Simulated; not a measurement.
# InPt3 (Yixunite) (Pm-3m): further runs

The runs below take InPt3 (Yixunite) through phonons, elastic constants, with PBEsol.

All numbers are computed with an electronic-structure code; they aren't measurements. Logs are shortened: lines on timing, memory, paths and dates and some standing lists are left out, and cuts for length are marked.

**1. The structure**

It takes space group Pm-3m (No. 221, cubic). Conventional cell: a = 3.988 Å, b = 3.988 Å, c = 3.988 Å, α = 90.00°, β = 90.00°, γ = 90.00°. Pt (site symmetry 4/mmm) is surrounded by 8 Pt at 2.82 Å and 4 In at 2.82 Å. In (site symmetry m-3m) has 12 Pt at 2.82 Å as nearest neighbours.

**2. Phonons, PBEsol**

input.yaml

```yaml
crystal:
  lattice:
    - [3.988, 0.0, 0.0]
    - [0.0, 3.988, 0.0]
    - [0.0, 0.0, 3.988]
  atoms:
    - { symbol: Pt, position: [0.5, 0.0, 0.5] }
    - { symbol: Pt, position: [0.0, 0.5, 0.5] }
    - { symbol: Pt, position: [0.5, 0.5, 0.0] }
    - { symbol: In, position: [0.0, 0.0, 0.0] }
hamiltonian:
  xc: pbesol
  pseudopotentials: { kind: paw }
kpoints:
  mp_grid: { grid: [6, 6, 6] }
scf:
  occupations: { method: fermi_dirac, width: 0.05 }
phonons:
  method: dfpt
```

Potentials or basis: built-in PAW.

Command:

```
$ dft run input.yaml --threads 2 --pin off --max-ram 5632MiB --backend cpu --events-out ev --progress --plain --runs-dir out
```

Output:

```text
Warning: RAYON_NUM_THREADS=2 ignored (pool sized by the plan → 2); use --threads N
zone centre: on kpoints.mp_grid the ground state, and the responses unless they are solved on pairs of k-points, stand on 64 of the mesh's 216 k-points, reduced under 8 symmetry operations, with k and −k counted as one. Each operation leaves every solved displacement unchanged or reverses it
Engine: dft, aarch64-unknown-linux-gnu
Pseudopotentials: kind: paw
Pseudopotential: Pt, paw, valence charge 18, recommended cutoff 420 eV (normal), Pt.paw
Pseudopotential: In, paw, valence charge 13, recommended cutoff 420 eV (normal), In.paw
Functional definition: PBEsol
  exchange = pbesol_x
  correlation = pbesol_c
Crystal: 4 atoms, lattice volume = 63.426 Å³
Basis set: ecut = 420 eV, 1237 PW (Γ), exchange–correlation on 54×54×54 points (8 copies of the dense FFT grid, shifted against one another)
Bands: 41, of which v1, the nominal top of the filled ones, is band 34 counted from 1 (33 counted from 0)
Symmetry: 48 space group operations
k-points: 64 of 216 (irreducible under 8 space group operations)
Non-local potential: Pt, projectors of the file, l = 0: 3, l = 1: 2, l = 2: 2, l = 3: 1
Non-local potential: In, projectors of the file, l = 0: 2, l = 1: 2, l = 2: 2, l = 3: 2
PAW form: soft (Blöchl's): semilocal exchange-correlation on the pseudo side does not see the compensation charge
PAW frozen core: Pt, regenerated for the run's functional, and the local potential with it (the file was generated under x = pbe(κ = 0.804, μ = 0.2195149727645171), c = pbe(β = 0.06672455060314922))
PAW frozen core: In, regenerated for the run's functional, and the local potential with it (the file was generated under x = pbe(κ = 0.804, μ = 0.2195149727645171), c = pbe(β = 0.06672455060314922))
PAW one-centre angular grid: Pt, 590 points (default); XC on 64 Gauss nodes
PAW one-centre angular grid: In, 590 points (default); XC on 64 Gauss nodes
Initial density: superposition of atomic densities (neutral atoms: chi_scale 0, normalization atom), corrected by the library's trained network
Initial wavefunctions: pseudopotential atomic-orbital guess
Functional: x = pbesol(κ = 0.804, μ = 0.12345679012345678), c = pbesol(β = 0.046)
SCF iter   1: F=—  HF=-42678.383970 eV  |F-HF|=—  |Δ(HF+E_count)|=         —  Δρ=9.61e-3  dr2=6.43e-2  ethr=1.77e-3  ⟨swp⟩=6.1  Hψ=9502  notcnv=0  defer=4
preconditioner: auto → Kerker (q_TF=auto, 2.753 Å⁻¹)  [metal: Δε(μ)=0.018 eV  Ē_g=11.637 eV  σ=0.050 eV  W_gap=0.09  n_scr=26 (ndim 8)  ℏωp=30.6 eV  f_vac=0.000  D(μ)=4.06/eV (n_scr^D=32)]
SCF iter   2: F=—  HF=-42678.373880 eV  |F-HF|=—  |Δ(HF+E_count)|=   1.01e-2  Δρ=4.60e-3  dr2=1.67e-2  ethr=9.60e-5  ⟨swp⟩=2.0  Hψ=3486  notcnv=0  defer=62
SCF iter   3: F=—  HF=-42678.370062 eV  |F-HF|=—  |Δ(HF+E_count)|=   3.82e-3  Δρ=8.20e-4  dr2=5.21e-4  ethr=2.50e-5  ⟨swp⟩=2.0  Hψ=3312  notcnv=0  defer=62
SCF iter   4: F=—  HF=-42678.369941 eV  |F-HF|=—  |Δ(HF+E_count)|=   1.21e-4  Δρ=1.62e-4  dr2=3.80e-5  ethr=7.77e-7  ⟨swp⟩=2.5  Hψ=3664  notcnv=0  defer=62
SCF iter   5: F=—  HF=-42678.369930 eV  |F-HF|=—  |Δ(HF+E_count)|=   1.04e-5  Δρ=5.22e-5  dr2=1.47e-6  ethr=5.67e-8  ⟨swp⟩=2.0  Hψ=3437  notcnv=0  defer=62
SCF iter   6: F=—  HF=-42678.369928 eV  |F-HF|=—  |Δ(HF+E_count)|=   2.24e-6  Δρ=1.52e-5  dr2=1.72e-7  ethr=2.19e-9  ⟨swp⟩=2.0  Hψ=3437  notcnv=0  defer=62
SCF iter   7: F=—  HF=-42678.369928 eV  |F-HF|=—  |Δ(HF+E_count)|=   4.61e-8  Δρ=4.14e-6  dr2=9.22e-9  ethr=2.57e-10  ⟨swp⟩=2.0  Hψ=3636  notcnv=0  defer=62
SCF iter   8: F=—  HF=-42678.369928 eV  |F-HF|=—  |Δ(HF+E_count)|=   1.35e-9  Δρ=1.18e-6  dr2=1.12e-9  ethr=1.38e-11  ⟨swp⟩=2.0  Hψ=3439  notcnv=0  defer=62
SCF iter   9: F=—  HF=-42678.369928 eV  |F-HF|=—  |Δ(HF+E_count)|=  2.04e-10  Δρ=2.16e-7  dr2=2.49e-11  ethr=1.67e-12  ⟨swp⟩=2.3  Hψ=3458  notcnv=0  defer=62
SCF iter  10: F=-42678.369928 eV  HF=-42678.369928 eV  |F-HF|=7.28e-12  |Δ(HF+E_count)|=  7.28e-12  Δρ=3.22e-8  dr2=3.80e-13  ethr=1.00e-12  ⟨swp⟩=9.2  Hψ=12185  notcnv=0
SCF 1 converged in 10 iterations: F = -42678.369928 eV  dr2 = 3.80e-13
DFPT response loops at Γ: preconditioner auto → Kerker (q_TF=auto, 2.753 Å⁻¹) (partly filled bands, converged f_vac=0.000); β = 1.00, the filter's whole step (`scf.mixing.beta` (0.50) is not read by the response loops under this deck's `scf.mixing.preconditioner`; to damp them name `kerker` or `kerker_dos`, under which they read `scf.mixing.beta`, and type it under 1.00, their step now; both keys bind the ground state too); Broyden in place of MSR1
SCF converged after 10 iterations
Free energy (F): -42678.369928 eV
Harris-Foulkes:  -42678.369928 eV  (|F-HF|=7.28e-12)
Internal energy: -42678.338877 eV  (E = F + TS)
E sigma→0 (E₀):  -42678.354403 eV
Entropy (-TS):   -0.031051 eV (-7.763 meV/atom)
Fermi energy:    20.782240 eV
--- Per-component energies (eV) ---
  E_band       = -396.551660
  E_kinetic    = 2163.159438
  E_local      = -5498.446887  (includes V_loc(G=0)·N_el)
  E_nonlocal   = 978.882835
  E_hartree    = 2074.852118
  E_xc         = -996.440548
  E_vxc        = -1009.869659  (∫ρ·V_xc dr)
  E_paw        = -32035.826990  (= ΣΔE_a)
  E_vpaw       = -1179.982187  (= ΣTr[D̂ρ^β])
  E_aug_tail   = 0.000590  (compensation charges beyond the density's cutoff)
  E_ewald      = -9365.616279
  E_core_change = 1.096846  (= ΣΔE_core)
  E_smearing   = -0.031051  (= −TS)
  E_closure    = 0.000000  (closes the sum)
  Σ components = -42678.369928   (vs F -42678.369928, Δ=0.00e0)
--- Band table (eV; the first three rows and the last of 64) ---
  k-point 0: bands = ["-77.4123", "-77.3862", "-77.3862", "-31.7392", "-31.7392", "-31.7392", "-31.5723", "-31.5723", "-31.5723", "-31.4716", "-31.4716", "-31.4716", "6.4848", "6.4848", "6.5489", "6.5489", "6.5489", "10.1423", "14.0647", "15.5694", "15.5694", "15.5694", "15.7669", "15.7669", "18.7556", "18.7556", "18.7556", "19.9666", "19.9666", "20.8182", "21.0588", "21.0588", "21.0588", "21.3029", "21.3029", "21.3029", "26.5080", "27.8664", "27.8664", "29.9766", "29.9766"]
  k-point 1: bands = ["-77.4108", "-77.3878", "-77.3862", "-31.7293", "-31.7293", "-31.7223", "-31.5752", "-31.5752", "-31.5730", "-31.4904", "-31.4789", "-31.4789", "6.5031", "6.5222", "6.5535", "6.5657", "6.5657", "10.4770", "14.2671", "15.5613", "15.6175", "15.6908", "15.6908", "16.0136", "18.3109", "18.3109", "18.6379", "19.4209", "19.9389", "20.0751", "20.1342", "20.1342", "20.5249", "21.3037", "22.7109", "22.7109", "26.2264", "27.7500", "28.9278", "29.9908", "29.9908"]
  k-point 2: bands = ["-77.4068", "-77.3918", "-77.3862", "-31.7058", "-31.7058", "-31.6754", "-31.5843", "-31.5843", "-31.5743", "-31.5412", "-31.4939", "-31.4939", "6.5396", "6.5625", "6.5976", "6.5999", "6.5999", "11.4441", "14.3437", "15.1275", "15.7244", "15.9710", "15.9710", "16.6848", "17.7231", "17.7231", "18.1801", "18.3956", "19.0794", "19.2154", "19.2154", "19.5199", "20.0960", "21.3054", "24.6867", "24.6867", "25.2280", "27.4988", "28.8118", "28.8118", "29.7430"]
  k-point 63: bands = ["-77.3949", "-77.3949", "-77.3949", "-31.8268", "-31.7081", "-31.7081", "-31.7081", "-31.4889", "-31.4889", "-31.4794", "-31.4794", "-31.4794", "6.4859", "6.4859", "6.4859", "6.6984", "6.6984", "12.8671", "14.9307", "14.9307", "14.9307", "17.1815", "17.1815", "17.1815", "18.7094", "18.7094", "18.7094", "18.7261", "18.7261", "18.7261", "19.2684", "19.2684", "20.4109", "20.8678", "20.8678", "20.8678", "24.0056", "25.0799", "25.0799", "25.0799", "34.3719"]
--- Phonons (Γ-DFPT): 3 representative perturbations + reference, on 64 of 216 k-points (Σ response iterations 9) ---
  k mesh reduced under 8 symmetry operations, with k and −k counted as one. Each operation leaves every solved displacement unchanged or reverses it
  ASR residual: 6.079e-4 → 0.000e0 eV/Å²; symmetrization residual: 1.591e-5 eV/Å²
  ASR residual per site (eV/Å²): 6.08e-4 6.08e-4 6.08e-4 8.99e-6
  Γ frequencies (cm⁻¹): 0.00 0.00 0.00 109.39 109.39 109.39 117.80 117.80 117.80 188.55 188.55 188.55
  non-analytic LO–TO correction: not included (Born effective charges unavailable; polar crystals: no LO–TO splitting at Γ)
```

It took 35 s on 2 threads of Arm Neoverse V2, shared host; peak memory 0.79 GiB.

Results:

| Quantity | Value |
| --- | --- |
| Free energy | -42678.3699 eV |
| Band gap on the k mesh | none (metal or under the smearing width) |
| Highest phonon frequency at Γ | 189 cm⁻¹ |

Levels at points of the mesh, in eV from the Fermi level:
| k point | band 30 | band 31 | band 32 | band 33 | band 34 | band 35 | band 36 | band 37 | band 38 | band 39 |
| --- | --- | --- | --- | --- | --- | --- | --- | --- | --- | --- |
| (0.00, 0.00, 0.00) | 0.04 | 0.28 | 0.28 | 0.28 | 0.52 | 0.52 | 0.52 | 5.73 | 7.08 | 7.08 |
| (0.00, 0.00, -0.50) | -2.04 | -2.04 | -1.90 | -0.73 | 0.52 | 4.06 | 5.81 | 5.81 | 6.31 | 6.31 |
| (0.00, -0.50, 0.00) | -2.04 | -2.04 | -1.90 | -0.73 | 0.52 | 4.06 | 5.81 | 5.81 | 6.31 | 6.31 |
| (0.00, -0.50, -0.50) | -2.35 | -1.78 | -1.60 | -1.56 | -0.52 | 1.52 | 1.52 | 7.21 | 9.04 | 9.04 |
| (-0.50, 0.00, 0.00) | -2.04 | -2.04 | -1.90 | -0.73 | 0.52 | 4.06 | 5.81 | 5.81 | 6.31 | 6.31 |
| (-0.50, 0.00, -0.50) | -2.35 | -1.78 | -1.60 | -1.56 | -0.52 | 1.52 | 1.52 | 7.21 | 9.04 | 9.04 |
| (-0.50, -0.50, 0.00) | -2.35 | -1.78 | -1.60 | -1.56 | -0.52 | 1.52 | 1.52 | 7.21 | 9.04 | 9.04 |
| (-0.50, -0.50, -0.50) | -2.06 | -1.51 | -1.51 | -0.37 | 0.09 | 0.09 | 0.09 | 3.22 | 4.30 | 4.30 |

Phonon frequencies in cm⁻¹ (negative: imaginary):
```csv
q point,frequencies
"(0.000, 0.000, 0.000)",0 0 0 109 109 109 118 118 118 189 189 189
```

Caveat: the PAW data sets come from PBE, with cores solved anew for the run's functional, which leaves a small shift of forces and pressure. Spin-orbit coupling is left out, which matters for the levels of Pt.

**3. Elastic constants, PBEsol**

Changes to input.yaml since step 2:

```diff
@@ -17,3 +17,7 @@
   occupations: { method: fermi_dirac, width: 0.05 }
-phonons:
-  method: dfpt
+output:
+  forces: true
+  stress: true
+elastic:
+  mode: clamped_ion
+  stencil: two_point
```

Potentials or basis: built-in PAW.

Command:

```
$ dft run input.yaml --threads 2 --pin off --max-ram 5632MiB --backend cpu --events-out ev --progress --plain --runs-dir out
```

It took 15 s on 2 threads of Arm Neoverse V2, shared host; peak memory 0.42 GiB.

Results (log left out):

| Item | Value |
| --- | --- |
| Free energy | -42678.3699 eV |
| Pressure | 1.1 GPa |
| Band gap on the k mesh | none (metal or under the smearing width) |
| Clamped-ion elastic constants C11, C12, C44 | 298, 201, 98 GPa |
| Voigt bulk modulus | 233 GPa |

Levels at points of the mesh, in eV from the Fermi level:
| k point | band 31 | band 32 | band 33 | band 34 | band 35 | band 36 | band 37 | band 38 |
| --- | --- | --- | --- | --- | --- | --- | --- | --- |
| (0.00, 0.00, 0.00) | 0.28 | 0.28 | 0.28 | 0.52 | 0.52 | 0.52 | 5.73 | 7.08 |
| (0.00, 0.00, -0.50) | -2.04 | -1.90 | -0.73 | 0.52 | 4.06 | 5.81 | 5.81 | 6.31 |
| (0.00, -0.50, -0.50) | -1.78 | -1.60 | -1.56 | -0.52 | 1.52 | 1.52 | 7.21 | 9.04 |
| (-0.50, -0.50, -0.50) | -1.51 | -1.51 | -0.37 | 0.09 | 0.09 | 0.09 | 3.22 | 4.30 |

Elastic tensor in Voigt notation (GPa, ions clamped, in the Cartesian axes of the cell as first typed):
```
298 201 201   0   0   0
201 298 201   0   0   0
201 201 298   0   0   0
  0   0   0  98   0   0
  0   0   0   0  98   0
  0   0   0   0   0  98
```

Caveat: elastic constants of metals need much finer meshes, so these are rough; the PAW data sets come from PBE, with cores solved anew for the run's functional, which leaves a small shift of forces and pressure. Spin-orbit coupling is left out, which matters for the levels of Pt.
